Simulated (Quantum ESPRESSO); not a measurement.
The system is NbC (Niobocarbide).

```
CELL_PARAMETERS angstrom
0.00000 2.23455 2.23455
2.23455 0.00000 2.23455
2.23455 2.23455 0.00000
ATOMIC_POSITIONS crystal
Nb 0.00000 0.00000 0.00000
C 0.50000 0.50000 0.50000
```

Base run:

```yaml
Program: Quantum ESPRESSO 7.5
Functional: SCAN
Potentials_or_basis: SG15 PBE 1.2
Cutoff: 1197 eV
Density_cutoff: 4789 eV
k_mesh: 8 × 8 × 8
Occupations: fermi-dirac, width 0.05 eV
Spin: no spin polarisation
```

Its results: band gap on the k mesh none (metal or under the smearing width); pressure 1.6 GPa.

Problem. After a change of settings the same cell gave: band gap on the k mesh none (metal or under the smearing width); pressure 3.4 GPa. Which change was it?
A. functional from SCAN to TPSS
B. functional from SCAN to RPBE; k mesh from 8 × 8 × 8 to 10 × 10 × 10
C. functional from SCAN to r2SCAN
D. functional from SCAN to LDA; k mesh from 8 × 8 × 8 to 10 × 10 × 10

Solution. A.

Caveats: the potentials were made for another functional, which shifts forces and pressure.

Time and hardware: 10 timed runs behind this (inputs of 2 atoms) took 2.8 s to 6.1 min of wall time each (median 42 s), on 1 to 2 threads or MPI ranks of Arm Neoverse V2. The hosts were shared with other jobs.
